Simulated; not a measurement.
Theory: DFT PBE, scalar-relativistic, plane waves, PAW.

Plane waves to 420 eV, a k mesh through Γ of 10×10×6 on the computed 4-atom cell and Gaussian smearing (0.10 eV); no spin polarisation.

```
Zn Ge As
1.0
     4.04554    0.00000    0.00000
     0.00000    4.04554    0.00000
     0.00000    0.00000    5.75165
Zn Ge As
1 1 2
Direct
  0.50000 0.50000 0.00000
  0.00000 0.00000 0.50000
  0.50530 0.96586 0.76697
  0.00000 0.50000 0.24250
```

Task: Is this geometry at equilibrium? Which atom feels the largest force?

Result: It isn't. Atom 3 (As) feels (-0.13, 1.36, -0.73) eV/Å, 1.550 eV/Å in size.

Task: Give all forces and the stress.

Result:
```
atom Fx Fy Fz
 Zn1   0.002  -1.107   0.327
 Ge2   0.124  -0.202   0.327
 As3  -0.134   1.359  -0.732
 As4   0.008  -0.051   0.078
```
Stress (GPa, compression positive):
```
-0.67  0.05 -0.19
 0.05  1.09 -1.56
-0.19 -1.56 -0.14
```

Run time: the PBE single point behind this (4 atoms in its input) took 2.8 min of wall time on one thread (processor not recorded). The program was a development build.
